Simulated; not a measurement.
# AlAs (P1): convergence with k mesh

Aim: find how far k mesh must go before the results for AlAs settle, at r2SCAN. This setting moves, with any that are tied to it; all else stays.

Program: an electronic-structure code. These are calculated values, not measurements. Logs are shortened: lines on timing, memory, paths and dates and some standing lists are left out, and cuts for length are marked.

**1. The cell of the first run**

The typed cell holds 2 atoms: a = 4.003 Å, b = 4.003 Å, c = 4.003 Å, α = 60.00°, β = 60.00°, γ = 60.00°.

The cell isn't the ideal one: atoms moved at random, drawn with an rms of 0.05 Å.

**2. With k mesh 3 × 3 × 3**

input.yaml reads:

```yaml
crystal:
  lattice:
    - [0.0, 2.8304, 2.8304]
    - [2.8304, 0.0, 2.8304]
    - [2.8304, 2.8304, 0.0]
  atoms:
    - { symbol: As, position: [0.747291, 0.751822, 0.737656] }
    - { symbol: Al, position: [-0.002887, -0.011786, 0.006031] }
hamiltonian:
  xc: r2scan
  pseudopotentials: { kind: paw }
kpoints:
  mp_grid: { grid: [3, 3, 3] }
scf:
  occupations: { method: gaussian, width: 0.05 }
output:
  forces: true
  stress: true
  eigenvalues: true
```

Potentials or basis: built-in PAW.

Launch:

```bash
$ dft run input.yaml --threads 2 --pin off --max-ram 5632MiB --backend cpu --events-out ev --progress --plain --runs-dir out
```

The program printed:

```text
Warning: RAYON_NUM_THREADS=2 ignored (pool sized by the plan → 2); use --threads N
Engine: dft, x86_64-unknown-linux-gnu
Pseudopotentials: kind: paw
Pseudopotential: As, paw, valence charge 15, recommended cutoff 500 eV (meta_gga), As.paw
Pseudopotential: Al, paw, valence charge 3, recommended cutoff 500 eV (meta_gga), Al.paw
Functional definition: r2SCAN
  parameter k0 = 0.174
  parameter k1 = 0.065
  parameter a1 = 4.9479
  exchange = r2scan_x(k0 = k0, k1 = k1, a1 = a1)
  correlation = r2scan_c
Crystal: 2 atoms, lattice volume = 45.350 Å³
Basis set: ecut = 500 eV, 1139 PW (Γ), exchange–correlation on 120×120×120 points (64 copies of the dense FFT grid, shifted against one another)
Bands: 13, of which v1, the nominal top of the filled ones, is band 9 counted from 1 (8 counted from 0)
Symmetry: 1 space group operations
Space group: P1 (ITA 1), of the structure as read, at distance tolerance 3.6e-5 Å
k-points: 14 of 27 (time reversal used)
Non-local potential: As, projectors of the file, l = 0: 2, l = 1: 2, l = 2: 3, l = 3: 1
Non-local potential: Al, projectors of the file, l = 0: 2, l = 1: 2, l = 2: 1
PAW form: soft (Blöchl's): semilocal exchange-correlation on the pseudo side does not see the compensation charge
PAW frozen core: As, regenerated for the run's functional (the file was generated under x = pbe(κ = 0.804, μ = 0.2195149727645171), c = pbe(β = 0.06672455060314922))
PAW frozen core: Al, regenerated for the run's functional (the file was generated under x = pbe(κ = 0.804, μ = 0.2195149727645171), c = pbe(β = 0.06672455060314922))
PAW one-centre angular grid: As, 590 points (default); XC on 160 Gauss nodes
PAW one-centre angular grid: Al, 302 points (default); XC on 160 Gauss nodes
Initial density: superposition of atomic densities (neutral atoms: chi_scale 0, normalization atom), corrected by the library's trained network
Initial wavefunctions: pseudopotential atomic-orbital guess
Functional: x = r2scan, c = r2scan; τ floored in thin density (d = 2e-4 eV/Å³)
SCF iter   1: F=—  HF=-5405.801653 eV  |F-HF|=—  |Δ(HF+E_count)|=         —  Δρ=6.89e-3  dr2=4.10e-2  dr2_τ=1.15e-2  ethr=1.77e-3  ⟨swp⟩=5.9  Hψ=1155  notcnv=0
preconditioner: auto → none  [insulator: Δε(μ)=2.211 eV  Ē_g=10.742 eV  σ=0.050 eV  W_gap=1.00  n_scr=14 (ndim 8)  ℏωp=15.6 eV  f_vac=0.006  D(μ)=0.00/eV (n_scr^D=0)  ε∞_Penn≈3.1]
SCF iter   2: F=—  HF=-5405.824419 eV  |F-HF|=—  |Δ(HF+E_count)|=   2.28e-2  Δρ=2.75e-3  dr2=2.44e-3  dr2_τ=1.25e-4  ethr=2.28e-4  ⟨swp⟩=3.4  Hψ=481  notcnv=0
SCF iter   3: F=—  HF=-5405.825004 eV  |F-HF|=—  |Δ(HF+E_count)|=   5.85e-4  Δρ=1.33e-3  dr2=5.69e-4  dr2_τ=1.03e-5  ethr=1.35e-5  ⟨swp⟩=2.3  Hψ=268  notcnv=0
SCF iter   4: F=—  HF=-5405.825231 eV  |F-HF|=—  |Δ(HF+E_count)|=   2.27e-4  Δρ=2.20e-4  dr2=1.15e-5  dr2_τ=2.03e-7  ethr=3.16e-6  ⟨swp⟩=2.0  Hψ=237  notcnv=0
SCF iter   5: F=—  HF=-5405.825239 eV  |F-HF|=—  |Δ(HF+E_count)|=   7.25e-6  Δρ=1.97e-5  dr2=8.49e-8  dr2_τ=2.40e-9  ethr=6.39e-8  ⟨swp⟩=2.5  Hψ=230  notcnv=0
SCF iter   6: F=-5405.825239 eV  HF=-5405.825239 eV  |F-HF|=1.67e-9  |Δ(HF+E_count)|=   1.58e-7  Δρ=2.39e-6  dr2=2.48e-9  dr2_τ=3.21e-11  ethr=4.72e-10  ⟨swp⟩=5.3  Hψ=844  notcnv=0
SCF 1 converged in 6 iterations: F = -5405.825239 eV  dr2 = 2.48e-9
SCF converged after 6 iterations
Free energy (F): -5405.825239 eV
Harris-Foulkes:  -5405.825239 eV  (|F-HF|=1.67e-9)
Internal energy: -5405.825239 eV  (E = F + TS)
E sigma→0 (E₀):  -5405.825239 eV
Fermi energy:    7.486223 eV
--- Per-component energies (eV) ---
  E_band       = -273.709760
  E_kinetic    = 128.365296
  E_local      = -2119.535727  (includes V_loc(G=0)·N_el)
  E_nonlocal   = -660.283429
  E_hartree    = 1136.418985
  E_xc         = -111.580244
  E_vxc        = -116.117918  (∫ρ·V_xc dr)
  E_paw        = -2321.492249  (= ΣΔE_a)
  E_vpaw       = 215.508120  (= ΣTr[D̂ρ^β])
  E_aug_tail   = -0.000007  (compensation charges beyond the density's cutoff)
  E_vtau       = 5.516812  (kinetic-family band-sum trace: ∫τ·v_τ [+ j·A + Jᵃ·Aᵃ] dr)
  E_ewald      = -1456.200348
  E_core_change = -1.517516  (= ΣΔE_core)
  E_smearing   = -0.000000  (= −TS)
  E_closure    = 0.000000  (closes the sum)
  Σ components = -5405.825239   (vs F -5405.825239, Δ=0.00e0)
--- Forces (eV/Å), atoms counted from 1 ---
  atom   1  As     0.18719381     0.51192418    -0.39708458
  atom   2  Al    -0.18719243    -0.51192167     0.39708989
  max |Σ_I F_I| component: 5.32e-6 eV/Å
--- Stress (GPa, compression-positive) ---
        1.933519       1.061312      -1.369918
        1.061319       1.836907      -0.498624
       -1.369923      -0.498622       1.880853
  P = ⅓ Tr σ = 1.8838 GPa (18.838 kbar)
--- Band table (eV; the first three rows and the last of 14) ---
  k-point 0: bands = ["-28.5764", "-28.5714", "-28.5678", "-28.5577", "-28.5570", "-6.0599", "6.0371", "6.2860", "6.4110", "8.9496", "10.8534", "10.9018", "11.0361"]
  k-point 1: bands = ["-28.5761", "-28.5703", "-28.5667", "-28.5578", "-28.5572", "-5.0418", "1.5227", "5.5590", "5.6788", "9.1782", "11.5112", "11.6597", "14.3310"]
  k-point 2: bands = ["-28.5757", "-28.5711", "-28.5674", "-28.5576", "-28.5565", "-5.0777", "1.7685", "5.4038", "5.6292", "9.0530", "11.3248", "11.5996", "14.3652"]
  k-point 13: bands = ["-28.5753", "-28.5702", "-28.5671", "-28.5576", "-28.5565", "-4.1311", "1.1095", "2.6218", "4.6456", "9.1642", "13.1002", "14.1445", "14.4326"]
```

It took 5.1 s on 2 threads of Intel Xeon at 2.50GHz (Skylake/Cascade Lake), shared host; peak memory 0.42 GiB.

Results:

```yaml
Free_energy: -5405.8252 eV
Pressure: 1.9 GPa
Largest_force: 0.674 eV/Å
Band_gap_on_the_k_mesh: 2.15 eV, indirect (least direct gap 2.54 eV)
```

**3. With k mesh 4 × 4 × 4**

Changes to input.yaml since step 2:

```diff
@@ -12,3 +12,3 @@
 kpoints:
-  mp_grid: { grid: [3, 3, 3] }
+  mp_grid: { grid: [4, 4, 4] }
 scf:
```

Potentials or basis: built-in PAW.

Launch:

```bash
$ dft run input.yaml --threads 2 --pin off --max-ram 5632MiB --backend cpu --events-out ev --progress --plain --runs-dir out
```

Wall time 6.5 s (2 threads of Intel Xeon at 2.50GHz (Skylake/Cascade Lake), shared host); peak memory 0.45 GiB.

Results:

| Item | Value |
| --- | --- |
| Free energy | -5406.1195 eV |
| Pressure | 1.1 GPa |
| Largest force | 0.669 eV/Å |
| Band gap on the k mesh | 1.60 eV, indirect (least direct gap 2.54 eV) |

**4. With k mesh 5 × 5 × 5**

Changes to input.yaml since step 3:

```diff
@@ -12,3 +12,3 @@
 kpoints:
-  mp_grid: { grid: [4, 4, 4] }
+  mp_grid: { grid: [5, 5, 5] }
 scf:
```

Launch:

```bash
$ dft run input.yaml --threads 2 --pin off --max-ram 5632MiB --backend cpu --events-out ev --progress --plain --runs-dir out
```

Run time: 8.7 s. Hardware: 2 threads of Intel Xeon at 2.50GHz (Skylake/Cascade Lake), shared host; peak memory 0.49 GiB.

Results:

* Free energy: -5406.1922 eV
* Pressure: 0.9 GPa
* Largest force: 0.667 eV/Å
* Band gap on the k mesh: 1.84 eV, indirect (least direct gap 2.54 eV)

**5. With k mesh 6 × 6 × 6**

Changes to input.yaml since step 4:

```diff
@@ -12,3 +12,3 @@
 kpoints:
-  mp_grid: { grid: [5, 5, 5] }
+  mp_grid: { grid: [6, 6, 6] }
 scf:
```

Launch:

```bash
$ dft run input.yaml --threads 2 --pin off --max-ram 5632MiB --backend cpu --events-out ev --progress --plain --runs-dir out
```

Run time: 13 s. Hardware: 2 threads of Intel Xeon at 2.50GHz (Skylake/Cascade Lake), shared host; peak memory 0.53 GiB.

Results:

| Item | Value |
| --- | --- |
| Free energy | -5406.2126 eV |
| Pressure | 0.8 GPa |
| Largest force | 0.667 eV/Å |
| Band gap on the k mesh | 1.62 eV, indirect (least direct gap 2.54 eV) |

**6. With k mesh 7 × 7 × 7**

Changes to input.yaml since step 5:

```diff
@@ -12,3 +12,3 @@
 kpoints:
-  mp_grid: { grid: [6, 6, 6] }
+  mp_grid: { grid: [7, 7, 7] }
 scf:
```

Potentials or basis: built-in PAW.

Launch:

```bash
$ dft run input.yaml --threads 2 --pin off --max-ram 5632MiB --backend cpu --events-out ev --progress --plain --runs-dir out
```

Run time: 19 s. Hardware: 2 threads of Intel Xeon at 2.50GHz (Skylake/Cascade Lake), shared host; peak memory 0.58 GiB.

Results (log left out):

```yaml
Free_energy: -5406.2190 eV
Pressure: 0.8 GPa
Largest_force: 0.666 eV/Å
Band_gap_on_the_k_mesh: 1.74 eV, indirect (least direct gap 2.54 eV)
```

**7. With k mesh 9 × 9 × 9**

Changes to input.yaml since step 6:

```diff
@@ -12,3 +12,3 @@
 kpoints:
-  mp_grid: { grid: [7, 7, 7] }
+  mp_grid: { grid: [9, 9, 9] }
 scf:
```

Launch:

```bash
$ dft run input.yaml --threads 2 --pin off --max-ram 5632MiB --backend cpu --events-out ev --progress --plain --runs-dir out
```

Run time: 36 s. Hardware: 2 threads of Intel Xeon at 2.50GHz (Skylake/Cascade Lake), shared host; peak memory 0.72 GiB.

Results (log left out):

```
Free energy            : -5406.2218 eV
Pressure               : 0.8 GPa
Largest force          : 0.666 eV/Å
Band gap on the k mesh : 1.69 eV, indirect (least direct gap 2.54 eV)
```

**8. With k mesh 11 × 11 × 11**

Changes to input.yaml since step 7:

```diff
@@ -12,3 +12,3 @@
 kpoints:
-  mp_grid: { grid: [9, 9, 9] }
+  mp_grid: { grid: [11, 11, 11] }
 scf:
```

Launch:

```bash
$ dft run input.yaml --threads 2 --pin off --max-ram 5632MiB --backend cpu --events-out ev --progress --plain --runs-dir out
```

Run time: 66 s. Hardware: 2 threads of Intel Xeon at 2.50GHz (Skylake/Cascade Lake), shared host; peak memory 0.96 GiB.

Results (log left out):

```yaml
Free_energy: -5406.2221 eV
Pressure: 0.8 GPa
Largest_force: 0.666 eV/Å
Band_gap_on_the_k_mesh: 1.67 eV, indirect (least direct gap 2.54 eV)
```

**9. With k mesh 13 × 13 × 13**

Changes to input.yaml since step 8:

```diff
@@ -12,3 +12,3 @@
 kpoints:
-  mp_grid: { grid: [11, 11, 11] }
+  mp_grid: { grid: [13, 13, 13] }
 scf:
```

Potentials or basis: built-in PAW.

Launch:

```bash
$ dft run input.yaml --threads 2 --pin off --max-ram 5632MiB --backend cpu --events-out ev --progress --plain --runs-dir out
```

Run time: 1.7 min. Hardware: 2 threads of Intel Xeon at 2.50GHz (Skylake/Cascade Lake), shared host; peak memory 1.3 GiB.

It converged, with:

```
Free energy            : -5406.2222 eV
Pressure               : 0.8 GPa
Largest force          : 0.666 eV/Å
Band gap on the k mesh : 1.66 eV, indirect (least direct gap 2.54 eV)
```

**10. The series at a glance**

```
      k mesh  energy less the tightest run, at zero smearing (meV/atom)  pressure (GPa)  largest force (eV/Å)  gap on the mesh (eV)  SCF cycles  CPU time (s)  peak memory (GiB)
   3 × 3 × 3                                                     198.46            1.88                 0.674                 2.151           6           8.3               0.42
   4 × 4 × 4                                                      51.35            1.10                 0.669                 1.602           6            11               0.45
   5 × 5 × 5                                                      14.98            0.90                 0.667                 1.839           6            15               0.49
   6 × 6 × 6                                                       4.76            0.84                 0.667                 1.620           6            23               0.53
   7 × 7 × 7                                                       1.60            0.83                 0.666                 1.738           6            34               0.58
   9 × 9 × 9                                                       0.20            0.83                 0.666                 1.694           6            67               0.72
11 × 11 × 11                                                       0.03            0.83                 0.666                 1.671           6           120               0.96
13 × 13 × 13                                                       0.00            0.83                 0.666                 1.657           6           190                1.3
```

Against the tightest run, the energy stays within 1 meV/atom from 9 × 9 × 9 on; the pressure stays within 0.1 GPa from 5 × 5 × 5 on; the largest force stays within 0.005 eV/Å from 4 × 4 × 4 on. Not settled before the last step: the gap on the mesh (to 0.01 eV). Meshes of other sizes hit other points, so gaps and Fermi surfaces needn't settle smoothly. The tightest run that finished is the yardstick and may itself not be fully converged.

Caveats: odd divisions of the mesh miss points on the zone boundary, where band edges often lie, so the gap on the mesh can be too wide; the PAW data sets come from PBE, with cores solved anew for the run's functional, which leaves a small shift of forces and pressure.
